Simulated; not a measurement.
All numbers below come from DFT PBE, scalar-relativistic, plane waves, PAW. Settings: cutoff 420 eV, Γ-centred meshes spaced at most about 0.3 Å⁻¹, and about 0.25 Å⁻¹ or finer for metals (2π included), Gaussian smearing. No spin polarisation.

All energies are static (0 K, no zero-point motion).

Question: Which of these relaxed structures of CsGeBr3 is the lowest in energy?
A.

```
Cs Ge Br
1.0
     4.01628    2.31880    3.42878
    -4.01628    2.31880    3.42878
     0.00000   -4.63760    3.42878
Cs Ge Br
1 1 3
Direct
  0.99791 0.99791 0.99791
  0.47573 0.47573 0.47573
  0.03051 0.50692 0.50692
  0.50692 0.50692 0.03051
  0.50692 0.03051 0.50692
```

B.

```
Cs Ge Br
1.0
     5.60759    0.00000    0.00000
     0.00000    5.60759    0.00000
     0.00000    0.00000    5.60759
Cs Ge Br
1 1 3
Direct
  0.00000 0.00000 0.00000
  0.50000 0.50000 0.50000
  0.50000 0.50000 0.00000
  0.50000 0.00000 0.50000
  0.00000 0.50000 0.50000
```

C.

```
Cs Ge Br
1.0
     6.34769    0.00000    0.00000
    -3.17384    5.49726    0.00000
     0.00000    0.00000    6.75781
Cs Ge Br
1 1 3
Direct
  0.00000 0.00000 0.00000
  0.00000 0.00000 0.50000
  0.50000 0.00000 0.50000
  0.00000 0.50000 0.50000
  0.50000 0.50000 0.50000
```

Answer: A. The next of these, B, lies 18 meV/atom higher. Forms: A R3m; B cubic perovskite type, Pm-3m; C P6/mmm. Origin: A and B, each reached from a Materials Project cell; C, invented.

For metals, differences of a few meV/atom aren't resolved. Cells relaxed within their symmetry can be saddle points. Some structure types and database cells were kept out of the candidates from the start, so a known form may be missing.
